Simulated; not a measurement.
Runs of the program on Ti2GeC. It takes space group P6_3/mmc (No. 194, hexagonal). Conventional cell: a = 3.087 Å, b = 3.087 Å, c = 12.916 Å, α = 90.00°, β = 90.00°, γ = 120.00°. Around Ge (site symmetry -6m2) lie 6 Ti at 2.74 Å and 6 Ge at 3.09 Å. Ti (site symmetry 3m) has 3 C at 2.12 Å as nearest neighbours. C (site symmetry -3m) is surrounded by 6 Ti at 2.12 Å. The cell is a database's computed one.

```csv
task,level,cell,cutoff (eV),points for each segment of the path,gap on the mesh (eV),pressure (GPa),relaxed volume (Å³/atom),largest force (eV/Å)
relaxation of cell and atoms,LDA,relaxed,420,-,none,0.0,(b),-
band structure,r2SCAN,as given,500,10,none,(a),-,0.14
band structure,LDA,as given,420,10,none,-8.7,-,0.40
relaxation of cell and atoms,r2SCAN,relaxed,500,-,none,0.0,13.31,-
```

Alike in all rows: potentials or basis built-in PAW; no spin polarisation; k mesh 10 × 10 × 2; smearing fermi-dirac 0.05 eV.

Estimate the missing entries.

(a) -0.4; (b) 12.69.

Caveats: the PAW data sets come from PBE, with cores solved anew for the run's functional, which leaves a small shift of forces and pressure; the plane-wave basis is chosen anew once the cell has moved, so the energies of steps on either side of that aren't comparable (some runs).

A k mesh can miss the band edges, and the runs leave out spin-orbit coupling on Ge.

A gap of «none» marks a metal or a gap under the smearing width.

Wall time of the runs with 8 atoms in the input: LDA band structure, 17 s; r2SCAN band structure, 27 s; LDA cell relaxation, 44 s; r2SCAN cell relaxation, 53 s. They ran on 4 threads of Intel Xeon at 2.5 GHz (Skylake/Cascade Lake). This isn't a like-for-like benchmark. The hosts were shared with other jobs. The program was a development build.
